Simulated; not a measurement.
## Ti3Sb from LDA upwards

The starting cell is an entry of the Crystallography Open Database (2003):

```
Ti Sb
1.0
     5.21830    0.00000    0.00000
     0.00000    5.21830    0.00000
     0.00000    0.00000    5.21830
Ti Sb
6 2
Cartesian
  0.0000 2.6092 1.3046
  0.0000 2.6092 3.9137
  1.3046 0.0000 2.6092
  3.9137 0.0000 2.6092
  2.6092 3.9137 0.0000
  2.6092 1.3046 0.0000
  0.0000 0.0000 0.0000
  2.6092 2.6092 2.6092
```

Atoms and cell were relaxed at zero pressure with plane-wave PAW DFT (one set of PAW datasets, made under PBE, for all functionals; 420 eV; 6×6×6 Γ-centred mesh, fermi-dirac occupations of width 0.100 eV; no spin polarisation, no spin-orbit coupling, no dispersion correction), keeping the symmetry (Pm-3n, No. 223).

Question: How do the functionals compare with each other and with the entry?

Answer: The relaxed conventional cells:

| functional | a (Å) | volume (Å³/atom) | formation energy (eV/atom) |
| --- | --- | --- | --- |
| LDA | 5.100 | 16.58 | -0.466 |
| PBEsol | 5.154 | 17.11 | -0.445 |
| PBE | 5.223 | 17.81 | -0.381 |
| the entry | 5.218 | 17.76 | – |

LDA gives the smallest volume and PBE the largest, 7.4 % more, the usual order, since LDA overbinds and PBE's gradient terms loosen the lattice. Against the entry's volume: LDA -6.6 %, PBEsol -3.7 %, PBE +0.3 %; PBE comes nearest. The formation energies span 0.08 eV an atom, lowest under LDA.

Caveats: each relaxation keeps the start's symmetry, so a distorted cell may lie lower; computed cells are at 0 K with fixed nuclei, while the entry holds thermal expansion, often some tenths of a per cent in volume and more in soft crystals; formation energies are at zero smearing against the elements' usual phases under the same functional, gases as free molecules, uncorrected; no spin was allowed, so a state with moments may lie lower.

Timing: 4 timed runs behind this (inputs of 8 atoms) took 27 to 53 s of wall time each, on 2 threads of Arm Neoverse V1. Launch command: `dft run input.yaml --threads 2 --pin off --max-ram 5632MiB --backend cpu --events-out ev --progress --plain --runs-dir out`. The hosts were shared, and the program was a development build.
